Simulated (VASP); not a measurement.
## NaCNO under changes of volume

One of the cells (46.844 Å³/atom); the others are scaled copies at fixed shape and fractional positions:

```
Na O N C
1.0
     4.42432   -4.77569    0.00000
     4.42432    4.77569    0.00000
    -4.12398    0.00000    4.43404
Na O N C
1 1 1 1
Direct
  0.04895 0.04895 0.57029
  0.10683 0.10683 0.26882
  0.87468 0.87468 0.72001
  0.98954 0.98954 0.99088
```

The cell comes from a database or a generator and needn't be the stable form of this composition.

* Program: VASP 6.6.1
* Functional: PBE
* Potentials or basis: VASP PAW PBE potentials, release 64 (Na_pv, O, N, C)
* Cutoff: 520 eV
* k mesh: 5 × 5 × 6
* Occupations: fermi-dirac, width 0.05 eV
* Spin: no spin polarisation

```csv
volume (Å³/atom),energy over the lowest point (meV/atom),pressure (GPa),gap on the mesh (eV),largest force (eV/Å)
43.170,15.78,2.0,3.84,2.529
44.088,6.09,1.3,3.82,1.625
45.007,0.47,0.6,3.81,0.786
46.844,0.00,-0.6,3.78,0.775
47.762,4.49,-1.1,3.77,1.459
48.681,?,?,?,?
```

What does the run at 48.681 Å³/atom give?

Energy over the lowest point 11.73 meV/atom; pressure -1.5 GPa; gap on the mesh 3.75 eV; largest force 2.103 eV/Å.

Worked out: A Birch-Murnaghan fit of order 3 (a polynomial in V^(-2/3)) to the other rows has its minimum at 45.98 Å³/atom with B0 = V·E''(V) = 29 GPa and B' = 3.8 at fixed shape and positions, which overstates the stiffness. It gives 11.76 meV/atom at 48.681 Å³/atom, against the run's 11.73, and -dE/dV = -1.5 GPa, against -1.5. A straight line through the other rows of the gap, of slope -0.686 eV per unit of ln V, extrapolates to 3.76 eV, against the run's 3.75.

Energies are extrapolated to zero smearing.

Caveats: the standard files for N, O and F lose accuracy on very short bonds; an odd mesh through Γ misses points on the zone boundary, where band edges often lie; forces of over 1 eV/Å show positions far from the minimum, so gaps and moduli don't describe the material at rest (some runs).

Timing: 6 timed runs behind this (PBE equation of state; inputs of 4 atoms) needed 2.7 to 4 min of wall time each (median 2.9 min), on one MPI rank of Intel Xeon Platinum 8488C (Sapphire Rapids). Launch command: `mpirun -np 1 vasp_std > vasp.out`. The hosts were shared with other jobs.
